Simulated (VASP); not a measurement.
Input of a VASP 6.6.1 run:

File POSCAR:

```
NbRu
1.0
    3.2206337982      0.0000000000      0.0000000000
    0.0000000000      3.2206337982      0.0000000000
    0.0000000000      0.0000000000      3.2206337982
Nb Ru
1 1
Direct
    0.0000000000      0.0000000000      0.0000000000
    0.5000000000      0.5000000000      0.5000000000
```

The input INCAR.step1:

```
ALGO = Normal
EDIFF = 1E-4
ENCUT = 520
GGA = PE
ISMEAR = 0
LASPH = T
LCHARG = F
LREAL = F
LWAVE = T
NBANDS = 20
NELM = 100
PREC = Accurate
SIGMA = 0.1
```

Contents of INCAR.step2:

```
ALGO = Normal
EDIFF = 1E-6
ENCUT = 520
ISIF = 2
ISMEAR = 0
ISTART = 1
LASPH = T
LCHARG = T
LELF = T
LMIXTAU = T
LREAL = F
LVHAR = T
LWAVE = F
METAGGA = R2SCAN
NBANDS = 20
NELM = 100
PREC = Accurate
SIGMA = 0.1
```

KPOINTS

```
k-points
0
Gamma
  14 14 14
```

Potentials or basis: VASP PAW PBE potentials, release 64 (Nb_sv, Ru_pv).

The run is started by

```sh
$ cat potpaw_PBE.64/Nb_sv/POTCAR potpaw_PBE.64/Ru_pv/POTCAR > POTCAR
$ cp INCAR.step1 INCAR
$ mpirun -np 1 vasp_std > vasp.out
$ cp INCAR.step2 INCAR
$ mpirun -np 1 vasp_std > vasp.out
```

Question: Estimate the pressure.

Answer: -12.5 GPa.

Question: What does it give for the band gap on the k mesh?

Answer: None (metal or under the smearing width).

Caveat: the PAW data sets were made with another functional, which shifts forces and pressure a little.

Cost: the r2SCAN single point behind this (2 atoms in its input) took 62 s (wall time) on one MPI rank of Intel Xeon 6975P-C (Granite Rapids). The host was shared with other jobs.
